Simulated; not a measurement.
Molecular dynamics on a 2×2×2 supercell (32 atoms) of SrGaSiH (P3m1), relaxed with r2SCAN. Forces come from PBE in a PAW code: Langevin thermostat and barostat (NPT), 300 K, steps of 1 fs. Computed, non-magnetic; the trajectory is short and the cell small, so nothing here is a converged average.

```yaml
crystal:
  lattice:
    - [8.3326384725, -1.0e-10, 0.0]
    - [-4.1663192362, 7.2162765978, 0.0]
    - [0.0, 0.0, 9.9571278535]
  atoms:
    - { symbol: Sr, position: [0.0, 0.0, -5.81314e-05] }
    - { symbol: Ga, position: [0.3333333333, 0.1666666667, 0.2750185139] }
    - { symbol: Si, position: [0.1666666667, 0.3333333333, 0.2237656342] }
    - { symbol: H, position: [0.3333333333, 0.1666666667, 0.4497239833] }
    - { symbol: Sr, position: [0.0, 0.0, 0.4999418686] }
    - { symbol: Ga, position: [0.3333333333, 0.1666666667, 0.7750185139] }
    - { symbol: Si, position: [0.1666666667, 0.3333333333, 0.7237656342] }
    - { symbol: H, position: [0.3333333333, 0.1666666667, 0.9497239833] }
    - { symbol: Sr, position: [0.0, 0.5, -5.81314e-05] }
    - { symbol: Ga, position: [0.3333333333, 0.6666666667, 0.2750185139] }
    - { symbol: Si, position: [0.1666666667, 0.8333333333, 0.2237656342] }
    - { symbol: H, position: [0.3333333333, 0.6666666667, 0.4497239833] }
    - { symbol: Sr, position: [0.0, 0.5, 0.4999418686] }
    - { symbol: Ga, position: [0.3333333333, 0.6666666667, 0.7750185139] }
    - { symbol: Si, position: [0.1666666667, 0.8333333333, 0.7237656342] }
    - { symbol: H, position: [0.3333333333, 0.6666666667, 0.9497239833] }
    - { symbol: Sr, position: [0.5, 0.0, -5.81314e-05] }
    - { symbol: Ga, position: [0.8333333333, 0.1666666667, 0.2750185139] }
    - { symbol: Si, position: [0.6666666667, 0.3333333333, 0.2237656342] }
    - { symbol: H, position: [0.8333333333, 0.1666666667, 0.4497239833] }
    - { symbol: Sr, position: [0.5, 0.0, 0.4999418686] }
    - { symbol: Ga, position: [0.8333333333, 0.1666666667, 0.7750185139] }
    - { symbol: Si, position: [0.6666666667, 0.3333333333, 0.7237656342] }
    - { symbol: H, position: [0.8333333333, 0.1666666667, 0.9497239833] }
    - { symbol: Sr, position: [0.5, 0.5, -5.81314e-05] }
    - { symbol: Ga, position: [0.8333333333, 0.6666666667, 0.2750185139] }
    - { symbol: Si, position: [0.6666666667, 0.8333333333, 0.2237656342] }
    - { symbol: H, position: [0.8333333333, 0.6666666667, 0.4497239833] }
    - { symbol: Sr, position: [0.5, 0.5, 0.4999418686] }
    - { symbol: Ga, position: [0.8333333333, 0.6666666667, 0.7750185139] }
    - { symbol: Si, position: [0.6666666667, 0.8333333333, 0.7237656342] }
    - { symbol: H, position: [0.8333333333, 0.6666666667, 0.9497239833] }
kpoints:
  mp_grid: { grid: [3, 3, 2] }
hamiltonian:
  xc: pbe
scf:
  occupations: { method: fermi_dirac, width: 0.026 }
md:
  ensemble: npt_langevin
  temperature: 300
  timestep: 1.0
  n_steps: 20
  initial_velocities: maxwell_boltzmann
  seed: 1027
```

Run as `dft run input.yaml --threads 4 --pin off --max-ram 3686MiB --backend cpu --events-out ev --progress --plain --runs-dir out`. Wall time 4 min on 4 threads of Intel(R) Xeon(R) Platinum 8488C (Sapphire Rapids), on a shared host, load about 0.3 per core; peak host memory 2.7 GiB.

Task: How do temperature and energy develop?

Result: The temperature starts at 291 K, is lowest at step 8 (220 K, 8 fs) and ends at 257 K.
```
step  t (fs)  T (K)  free energy F from step 0 (meV/atom)  kinetic energy (meV/atom)  pressure (GPa)  volume (Å³/atom)  largest force (eV/Å)
   0       0    291                                   0.0                       37.6            1.22             18.71                  0.15
   1       1    292                                   0.4                       37.7            1.24             18.71                  0.27
   2       2    272                                   1.4                       35.1            1.23             18.71                  0.40
   3       3    267                                   2.9                       34.5            1.23             18.72                  0.54
   4       4    255                                   4.5                       33.0            1.21             18.73                  0.65
   5       5    244                                   6.2                       31.5            1.18             18.74                  0.72
   6       6    231                                   7.7                       29.9            1.11             18.76                  0.76
   7       7    220                                   9.0                       28.5            1.01             18.78                  0.73
   8       8    220                                   9.8                       28.4            0.91             18.81                  0.68
   9       9    225                                  10.2                       29.0            0.79             18.84                  0.70
  10      10    229                                  10.4                       29.7            0.67             18.87                  0.70
  11      11    229                                  10.4                       29.6            0.54             18.91                  0.69
  12      12    230                                  10.3                       29.7            0.41             18.94                  0.66
  13      13    223                                  10.1                       28.9            0.28             18.98                  0.71
  14      14    243                                   9.9                       31.4            0.16             19.02                  0.77
  15      15    240                                   9.8                       31.0            0.02             19.06                  0.83
  16      16    236                                   9.9                       30.5           -0.10             19.10                  0.88
  17      17    250                                  10.1                       32.3           -0.19             19.14                  0.92
  18      18    256                                  10.6                       33.1           -0.25             19.16                  0.95
  19      19    252                                  11.3                       32.5           -0.31             19.19                  0.98
  20      20    257                                  12.3                       33.2           -0.36             19.21                  1.00
```

Positions (Å) and forces (eV/Å) at step 20:
```
cell (Å): 8.407 0.000 0.000; -4.203 7.281 0.000; 0.000 0.000 10.046
Sr   0.029   0.071   0.076    -0.191  -0.261  -0.363
Ga   2.061   1.174   2.652     0.544   0.331   0.776
Si   0.031   2.417   2.260    -0.545   0.457  -0.033
H    2.031   1.200   4.474     0.121   0.014  -0.052
Sr  -0.018   0.007   5.059     0.210  -0.102  -0.133
Ga   2.108   1.223   7.803    -0.146  -0.090  -0.058
Si   0.019   2.406   7.280    -0.002   0.230  -0.046
H    2.139   1.237   9.543    -0.048  -0.002   0.248
Sr  -2.102   3.613   0.043    -0.061   0.178  -0.163
Ga  -0.059   4.867   2.814     0.554  -0.005   0.048
Si  -2.099   6.097   2.219    -0.184  -0.639  -0.040
H   -0.046   4.826   4.720     0.106   0.090  -0.525
Sr  -2.089   3.588   4.962    -0.115   0.195   0.401
Ga  -0.011   4.832   7.788     0.146   0.137   0.118
Si  -2.062   6.101   7.282    -0.227  -0.307  -0.056
H   -0.003   4.862   9.651     0.024  -0.056  -0.269
Sr   4.213  -0.018  -0.006     0.128   0.101  -0.091
Ga   6.317   1.216   2.785     0.336  -0.386  -0.185
Si   4.249   2.368   2.316    -0.514   0.369  -0.234
H    6.329   1.247   4.528     0.015  -0.173   0.142
Sr   4.196   0.012   5.045    -0.136   0.033  -0.087
Ga   6.348   1.177   7.704    -0.514   0.613   0.539
Si   4.132   2.419   7.235     0.789   0.142  -0.023
H    6.286   1.306   9.593     0.046  -0.304  -0.266
Sr   2.088   3.662   0.051     0.166   0.003  -0.173
Ga   4.187   4.838   2.744     0.428  -0.044   0.154
Si   2.135   6.050   2.243    -0.547   0.111   0.213
H    4.315   4.847   4.556    -0.227   0.058  -0.156
Sr   2.129   3.656   4.978    -0.082  -0.127   0.086
Ga   4.223   4.857   7.739    -0.048   0.115   0.273
Si   2.099   6.106   7.261    -0.010  -0.692   0.052
H    4.208   4.869   9.556    -0.016   0.011  -0.098
```
